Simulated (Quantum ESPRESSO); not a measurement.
The system is AlAs.

```xyz
2
Lattice="0.0000 2.8304 2.8304 2.8304 0.0000 2.8304 2.8304 2.8304 0.0000" Properties=species:S:1:pos:R:3 pbc="T T T"
As    4.2456    4.2456    4.2456
Al    0.0000    0.0000    0.0000
```

* Program: Quantum ESPRESSO 7.5
* Task: phonons
* Functional: BLYP
* Potentials or basis: PseudoDojo 0.4.1 SR PBE standard
* Cutoff: 1143 eV
* Density cutoff: 4572 eV
* k mesh: 6 × 6 × 6, shifted
* Occupations: fermi-dirac, width 0.05 eV
* Spin: no spin polarisation
* Mixing beta: 0.5
* Most SCF iterations: 120
* SCF threshold: 4e-10 Ry

The first run showed a gap, so the response started from a second, tighter run with fixed occupations.

**Question.** What is the highest optical frequency at the zone centre, leaving out the macroscopic field of polar modes?

**Answer.** 361 cm⁻¹, a mode of symmetry T2 (IR and Raman). With the field the highest mode lies at 399 cm⁻¹.

Optical modes at Γ, degenerate ones joined, polar ones without the macroscopic field:
| cm⁻¹ | components | symmetry | active in | IR intensity, summed ((D/Å)²/amu) |
| --- | --- | --- | --- | --- |
| 361 | 3 | T2 | IR and Raman | 16.33 |

Zone-centre frequencies without and with the macroscopic field along z (cm⁻¹):
|  | optical modes in rising order |
| --- | --- |
| without | 361 361 361 |
| with the field | 361 361 399 |

Born effective charge tensors (e):
atom 1, As
```
-2.16  0.00  0.00
 0.00 -2.16  0.00
 0.00  0.00 -2.16
```
atom 2, Al
```
2.16 0.00 0.00
0.00 2.16 0.00
0.00 0.00 2.16
```

Caveat: the cell is more than 3 GPa from zero pressure, which shifts response properties.

Cost: the BLYP phonon run behind this took 11 min of wall time on one thread of Arm Neoverse V1. The host was shared, so the time is rough.
